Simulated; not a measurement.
The system is HfPbO3.

```
Pb Hf O
1.0
     4.15548    0.00000    0.00000
     0.00000    4.15548    0.00000
     0.00000    0.00000    4.15548
Pb Hf O
1 1 3
Direct
  0.00000 0.00000 0.00000
  0.50000 0.50000 0.50000
  0.50000 0.50000 0.00000
  0.50000 0.00000 0.50000
  0.00000 0.50000 0.50000
```

The cell comes from a database or a generator and needn't be the stable form of this composition.

Program: an electronic-structure code. Alike in all runs: task projected density of states; potentials or basis built-in PAW; no spin polarisation; cell as given; k mesh 7 × 7 × 7; cutoff (eV) 420; smearing fermi-dirac 0.05 eV.

**Question.** Order these runs on this cell by their pressure, lowest first.
A. level PBEsol
B. level PBEsol+U; U Hf d U = 8 eV; hubbard projectors ortho-atomic (the default); double counting fll (the default)
C. level PBEsol+U; U Hf d U = 5 eV; hubbard projectors ortho-atomic (the default); double counting fll (the default)

**Answer.** A (-4.4 GPa), C (-1.3 GPa), B (1.0 GPa).

Caveats: odd divisions of the mesh miss points on the zone boundary, where band edges often lie, so the gap on the mesh can be too wide; spin-orbit coupling is left out, which as a rule narrows the gap of such compounds by several tenths of an eV; the PAW data sets come from PBE, with cores solved anew for the run's functional, which leaves a small shift of forces and pressure.

Run times: 3 timed runs behind this (inputs of 5 atoms) needed 5.6 to 7.4 s of wall time each, on 2 threads of Arm Neoverse V2. Launch command: `dft run input.yaml --threads 2 --pin off --max-ram 5632MiB --backend cpu --events-out ev --progress --plain --runs-dir out`. The hosts were shared, so the times are rough. The program was a development build.
